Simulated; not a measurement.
# YGa2, one cell by several methods

```xyz
3
Lattice="4.2110 0.0000 0.0000 -2.1055 3.6468 0.0000 0.0000 0.0000 4.1120" Properties=species:S:1:pos:R:3 pbc="T T T"
Y     0.0000    0.0000    0.0000
Ga    0.0000    2.4312    2.0560
Ga    2.1055    1.2156    2.0560
```

Atom numbers follow the list: Y1, Ga2, Ga3.

The conventional cell has a = 4.211 Å, b = 4.211 Å, c = 4.112 Å, α = 90.00°, β = 90.00°, γ = 120.00°. Around Y (atom 1) lie 12 Ga at 3.18 Å. Ga (atom 2) is surrounded by 3 Ga at 2.43 Å.

The geometry is COD entry 1523309, unchecked; take it as a test cell.

Spin polarisation is left out, and whether a magnetic state lies lower isn't shown here.

All numbers are computed: DFT, LDA, PAW with the program's default frozen-core files, scalar-relativistic; DFT, LDA, all-electron PAW with datasets made for the crystal, scalar-relativistic; DFT, LDA, all-electron LAPW, scalar-relativistic.

For PAW: a Γ-centred 11×11×10 k mesh, Fermi–Dirac smearing of 0.03 eV, cutoff 420 eV, no spin polarisation; the PAW files were made with PBE, and the program remakes their frozen cores for this functional. The crystal-made all-electron datasets (AE datasets) take a cutoff of 300 eV at this cell. LAPW targets a basis error of 1 meV/atom. The runs share mesh, smearing and spin set-up. Plane-wave (PAW) pressures include the program's estimate of the Pulay term.

Stress and pressure are positive in compression.

No spin–orbit coupling: at heavy atoms the gradients can be off by tens of per cent for that reason.

In a metal, gradients converge slowly with the k mesh: the values move by tens of per cent from one mesh to another, at times in sign, so only the comparison on one mesh counts.

Levels count from the Fermi level.

| quantity | PAW | AE datasets | LAPW |
| --- | --- | --- | --- |
| pressure (GPa) | -5.76 | -5.74 | -5.75 |
| stress xx (GPa) | -6.38 | -6.36 | -6.37 |
| stress zz (GPa) | -4.51 | -4.50 | -4.50 |
| highest filled level at A (eV) | -4.334 | -4.334 | -4.334 |
| lowest empty level at A (eV) | 0.749 | 0.750 | 0.750 |
| highest filled level at K (eV) | -4.106 | -4.105 | -4.105 |
| lowest empty level at K (eV) | 0.349 | 0.348 | 0.348 |
| highest filled level at Γ (eV) | -0.037 | -0.038 | -0.038 |
| lowest empty level at Γ (eV) | 1.021 | 1.017 | 1.017 |
| largest principal field gradient Vzz at Y1 (10²¹ V/m²) | 0.89 | 0.91 | – |

PAW's pressure differs from the LAPW value by about 0.01 GPa or less. Datasets made for the crystal and LAPW share parts of one code, so their agreement isn't an independent check.

Cost: 3 timed runs behind this (inputs of 3 atoms) took 28 s to 1.9 min of wall time each, on one thread of Arm Neoverse V2. Launch command: `dft run input.yaml --threads 1 --pin off --max-ram 4096MiB --backend cpu --events-out ev --progress --plain --runs-dir out`. The hosts were shared, so the times are rough. The program was a development build.
